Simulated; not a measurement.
Runs of the program on GaP. It takes space group P6_3mc (No. 186, hexagonal). Conventional cell: a = 3.842 Å, b = 3.842 Å, c = 6.333 Å, α = 90.00°, β = 90.00°, γ = 120.00°. Ga (site symmetry 3m) is surrounded by 4 P at 2.36 to 2.37 Å. P (site symmetry 3m) has 4 Ga at 2.36 to 2.37 Å as nearest neighbours. Measurements of this composition are mostly on another form, of space group No. 216.

```tsv
level	cutoff (eV)	gap on the mesh (eV)	pressure (GPa)
B3LYP	420	2.60	(c)
r2SCAN0	500	3.06	-0.6
HSE03	420	2.01	1.2
HSE06	420	(a)	0.9
PBE0	420	(b)	0.7
```

Alike in all rows: task band structure; potentials or basis built-in PAW; no spin polarisation; cell as given; k mesh 4 × 4 × 2; smearing fermi-dirac 0.05 eV; the mesh is coarse, so values aren't converged.

**Question.** Estimate the missing entries.

**Answer.** (a) 2.20; (b) 2.89; (c) 4.0.

Caveats: all runs use coarse meshes; the PAW data sets come from PBE, with cores solved anew for the run's functional, which leaves a small shift of forces and pressure; the thresholds are loose for stress.

A k mesh can miss the band edges, and the runs leave out spin-orbit coupling on Ga.

Cost: 5 timed runs behind this (inputs of 4 atoms) took 6.1 to 11 min of wall time each (median 8.5 min), on 2 threads of Intel Xeon at 2.5 GHz (Skylake/Cascade Lake). Of these: HSE06 band structure, 6.1 min; PBE0 band structure, 11 min. This isn't a like-for-like benchmark. The hosts were shared, and the program was a development build.
